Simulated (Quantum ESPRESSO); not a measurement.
# CdS (Greenockite) (P6_3mc) in Quantum ESPRESSO: further runs

The runs below take CdS (Greenockite) through single point, with PBE, PBE0.

Program: Quantum ESPRESSO 7.5. These are calculated values, not measurements. Logs are shortened: lines on timing, memory, paths and dates and some standing lists are left out, and cuts for length are marked.

### 1 The structure

It takes space group P6_3mc (No. 186, hexagonal). Conventional cell: a = 4.150 Å, b = 4.150 Å, c = 6.737 Å, α = 90.00°, β = 90.00°, γ = 120.00°. Around Cd (site symmetry 3m) lie 4 S at 2.53 to 2.54 Å. Around S (site symmetry 3m) lie 4 Cd at 2.53 to 2.54 Å.

### 2 Single point, PBE

File pw.in:

```
&CONTROL
  calculation = 'scf'
  prefix = 'pwscf'
  outdir = './tmp'
  pseudo_dir = './pseudo'
  tprnfor = .true.
  tstress = .true.
  disk_io = 'nowf'
/
&SYSTEM
  ibrav = 0
  nat = 4
  ntyp = 2
  ecutwfc = 70
  nbnd = 36
  occupations = 'smearing'
  smearing = 'fd'
  degauss = 0.00367493
/
&ELECTRONS
  conv_thr = 8d-10
  electron_maxstep = 120
  mixing_beta = 0.5
/
ATOMIC_SPECIES
Cd   112.4140 Cd_ONCV_PBE-1.2.upf
S     32.0600 S_ONCV_PBE-1.2.upf
CELL_PARAMETERS angstrom
   4.1500000000    0.0000000000    0.0000000000
  -2.0750000000    3.5940054257    0.0000000000
   0.0000000000    0.0000000000    6.7370000000
ATOMIC_POSITIONS crystal
Cd     0.6666666667    0.3333333333    0.5000000000
Cd     0.3333333333    0.6666666667    0.0000000000
S      0.6666666667    0.3333333333    0.8750000000
S      0.3333333333    0.6666666667    0.3750000000
K_POINTS automatic
2 2 1 0 0 0
```

Potentials or basis: SG15 PBE 1.2.

Started as:

```sh
$ OMP_NUM_THREADS=1 mpirun -n 2 pw.x -in pw.in > pw.out
```

pw.out:

```text
This program is part of the open-source Quantum ESPRESSO suite
     for quantum simulation of materials; please cite
[... 6 lines left out ...]
     using ibrav=0 with symmetry is DISCOURAGED, use correct ibrav instead

     Subspace diagonalization in iterative solution of the eigenvalue problem:
     a serial algorithm will be used

     --------------------
     sticks:   dense  smooth     PW     G-vecs:    dense   smooth      PW
     Min         594     594    166                26835    26835    3875
     Max         595     595    171                26836    26836    3876
     Sum        1189    1189    337                53671    53671    7751

     Using Slab Decomposition

     bravais-lattice index     =            0
     lattice parameter (alat)  =       7.8424  a.u.
     unit-cell volume          =     678.0941 (a.u.)^3
     number of atoms/cell      =            4
     number of atomic types    =            2
     number of electrons       =        52.00
     number of Kohn-Sham states=           36
     kinetic-energy cutoff     =      70.0000  Ry
     charge density cutoff     =     280.0000  Ry
     scf convergence threshold =      8.0E-10
     mixing beta               =       0.5000
     number of iterations used =            8  plain     mixing
     Exchange-correlation= PBE
                           (   1   4   3   4   0   0   0)

     celldm(1)=   7.842363  celldm(2)=   0.000000  celldm(3)=   0.000000
     celldm(4)=   0.000000  celldm(5)=   0.000000  celldm(6)=   0.000000

     crystal axes: (cart. coord. in units of alat)
               a(1) = (   1.000000   0.000000   0.000000 )
               a(2) = (  -0.500000   0.866025   0.000000 )
               a(3) = (   0.000000   0.000000   1.623373 )

     reciprocal axes: (cart. coord. in units 2 pi/alat)
               b(1) = (  1.000000  0.577350 -0.000000 )
               b(2) = (  0.000000  1.154701  0.000000 )
               b(3) = (  0.000000 -0.000000  0.616001 )

     PseudoPot. # 1 for Cd read from file:
     Cd_ONCV_PBE-1.2.upf
     Pseudo is Norm-conserving, Zval = 20.0
     Generated using ONCVPSP code by D. R. Hamann
     Using radial grid of  602 points,  6 beta functions with:
                l(1) =   0
                l(2) =   0
                l(3) =   1
                l(4) =   1
                l(5) =   2
                l(6) =   2

     PseudoPot. # 2 for S  read from file:
     S_ONCV_PBE-1.2.upf
     Pseudo is Norm-conserving, Zval =  6.0
     Generated using ONCVPSP code by D. R. Hamann
     Using radial grid of  602 points,  4 beta functions with:
                l(1) =   0
                l(2) =   0
                l(3) =   1
                l(4) =   1

     atomic species   valence    mass     pseudopotential
     Cd               20.00   112.41400     Cd( 1.00)
     S                 6.00    32.06000     S ( 1.00)

     12 Sym. Ops. (no inversion) found ( 6 have fractional translation)

   Cartesian axes

     site n.     atom                  positions (alat units)
         1        Cd     tau(   1) = (   0.5000000   0.2886751   0.8116867  )
         2        Cd     tau(   2) = (  -0.0000000   0.5773503   0.0000000  )
         3        S      tau(   3) = (   0.5000000   0.2886751   1.4204518  )
         4        S      tau(   4) = (  -0.0000000   0.5773503   0.6087651  )

     number of k points=     2  Fermi-Dirac smearing, width (Ry)=  0.0037
                       cart. coord. in units 2pi/alat
        k(    1) = (   0.0000000   0.0000000   0.0000000), wk =   0.5000000
        k(    2) = (   0.0000000  -0.5773503   0.0000000), wk =   1.5000000

     Dense  grid:    53671 G-vectors     FFT dimensions: (  45,  45,  72)

     Initial potential from superposition of free atoms

     starting charge      51.9105, renormalised to      52.0000
     Starting wfcs are random

     Self-consistent Calculation

     iteration #  1     ecut=    70.00 Ry     beta= 0.50
     Davidson diagonalization with overlap
     ethr =  1.00E-02,  avg # of iterations = 10.5

     Threshold (ethr) on eigenvalues was too large:
     Diagonalizing with lowered threshold

     Davidson diagonalization with overlap
     ethr =  6.55E-04,  avg # of iterations =  2.0

     total energy              =    -662.68515440 Ry
     estimated scf accuracy    <       0.33030192 Ry

     iteration #  2     ecut=    70.00 Ry     beta= 0.50
     Davidson diagonalization with overlap
     ethr =  6.35E-04,  avg # of iterations =  2.0

     total energy              =    -662.77690024 Ry
     estimated scf accuracy    <       0.02407024 Ry

     iteration #  3     ecut=    70.00 Ry     beta= 0.50
     Davidson diagonalization with overlap
     ethr =  4.63E-05,  avg # of iterations =  6.0

     total energy              =    -662.77977185 Ry
     estimated scf accuracy    <       0.00305727 Ry

     iteration #  4     ecut=    70.00 Ry     beta= 0.50
     Davidson diagonalization with overlap
     ethr =  5.88E-06,  avg # of iterations =  3.0

     total energy              =    -662.78004993 Ry
     estimated scf accuracy    <       0.00022067 Ry

     iteration #  5     ecut=    70.00 Ry     beta= 0.50
     Davidson diagonalization with overlap
     ethr =  4.24E-07,  avg # of iterations =  2.0

     total energy              =    -662.78001129 Ry
     estimated scf accuracy    <       0.00007875 Ry

     iteration #  6     ecut=    70.00 Ry     beta= 0.50
     Davidson diagonalization with overlap
     ethr =  1.51E-07,  avg # of iterations =  2.0

     total energy              =    -662.78003566 Ry
     estimated scf accuracy    <       0.00000467 Ry

     iteration #  7     ecut=    70.00 Ry     beta= 0.50
     Davidson diagonalization with overlap
     ethr =  8.97E-09,  avg # of iterations =  2.0

     total energy              =    -662.78003694 Ry
     estimated scf accuracy    <       0.00000024 Ry

     iteration #  8     ecut=    70.00 Ry     beta= 0.50
     Davidson diagonalization with overlap
     ethr =  4.68E-10,  avg # of iterations =  2.0

     total energy              =    -662.78003701 Ry
     estimated scf accuracy    <       0.00000001 Ry

     iteration #  9     ecut=    70.00 Ry     beta= 0.50
     Davidson diagonalization with overlap
     ethr =  2.81E-11,  avg # of iterations =  2.0

     total energy              =    -662.78003701 Ry
     estimated scf accuracy    <          1.2E-09 Ry

     iteration # 10     ecut=    70.00 Ry     beta= 0.50
     Davidson diagonalization with overlap
     ethr =  2.40E-12,  avg # of iterations =  2.5

     End of self-consistent calculation

          k = 0.0000 0.0000 0.0000 (  6717 PWs)   bands (ev):

   -93.8620 -93.8619 -54.9135 -54.9129 -54.9112 -54.9112 -54.9111 -54.9111
    -4.5924  -4.1637  -0.1593  -0.1369  -0.1369  -0.0563  -0.0563   0.2435
     0.2435   0.3328   0.3328   0.6794   3.3073   6.9203   6.9203   7.6308
     7.6819   7.6819   8.8019  10.3805  14.0841  14.0841  14.4348  15.2020
    15.2020  15.3390  17.5006  17.5006

          k = 0.0000-0.5774 0.0000 (  6676 PWs)   bands (ev):

   -93.8619 -93.8619 -54.9133 -54.9131 -54.9116 -54.9116 -54.9114 -54.9112
    -4.1789  -4.0452  -0.0577  -0.0337   0.1345   0.1452   0.1490   0.2099
     0.3123   0.3674   0.6384   0.7850   3.5588   4.1678   5.0343   5.8207
     6.3753   6.9479  11.3293  11.4944  12.7314  14.0358  14.6123  15.7446
    16.0235  17.7729  18.3299  18.9836

     the Fermi energy is     8.2634 ev

!    total energy              =    -662.78003701 Ry
     estimated scf accuracy    <          2.2E-10 Ry
     smearing contrib. (-TS)   =      -0.00000095 Ry
     internal energy E=F+TS    =    -662.78003606 Ry

     The total energy is F=E-TS. E is the sum of the following terms:
     one-electron contribution =    -417.47968551 Ry
     hartree contribution      =     214.90512166 Ry
     xc contribution           =     -64.60694027 Ry
     ewald contribution        =    -395.59853195 Ry

     convergence has been achieved in  10 iterations

     Forces acting on atoms (cartesian axes, Ry/au):

     atom    1 type  1   force =     0.00000000    0.00000000    0.00274752
     atom    2 type  1   force =     0.00000000    0.00000000    0.00274752
     atom    3 type  2   force =     0.00000000    0.00000000   -0.00274752
     atom    4 type  2   force =     0.00000000    0.00000000   -0.00274752

     Total force =     0.005495     Total SCF correction =     0.000006

     Computing stress (Cartesian axis) and pressure

          total   stress  (Ry/bohr**3)                   (kbar)     P=       29.81
   0.00035339   0.00000000  -0.00000000           51.98        0.00       -0.00
   0.00000000   0.00035339  -0.00000000            0.00       51.98       -0.00
  -0.00000000  -0.00000000  -0.00009880           -0.00       -0.00      -14.53

=------------------------------------------------------------------------------=
   JOB DONE.
=------------------------------------------------------------------------------=
```

Run time: 6.9 s. Hardware: 2 MPI ranks of Arm Neoverse V2, shared host; peak memory 0.14 GiB.

What came out:

```yaml
Free_energy: -9017.5818 eV
Pressure: 3.0 GPa
Largest_force: 0.071 eV/Å
Band_gap_on_the_k_mesh: 1.12 eV, direct
```

Forces in eV/Å, atoms in the order of the input:
```
Cd   0.000  0.000  0.071
Cd   0.000  0.000  0.071
S    0.000  0.000 -0.071
S    0.000  0.000 -0.071
```

Stress tensor (GPa, compression positive):
```
 5.20  0.00  0.00
 0.00  5.20  0.00
 0.00  0.00 -1.45
```

Levels at points of the mesh, in eV from the valence-band top:
```csv
k point,band 23,band 24,band 25,band 26,band 27,band 28
"(0.00, 0.00, 0.00)",-0.76,-0.05,0.00,0.00,1.12,2.70
"(0.00, -0.50, 0.00)",-2.65,-1.86,-1.31,-0.73,3.65,3.81
```

Caveat: the k mesh is coarse (spacing up to 0.93 Å⁻¹), so the values aren't converged.

(Part 1 of 2 ends here.)
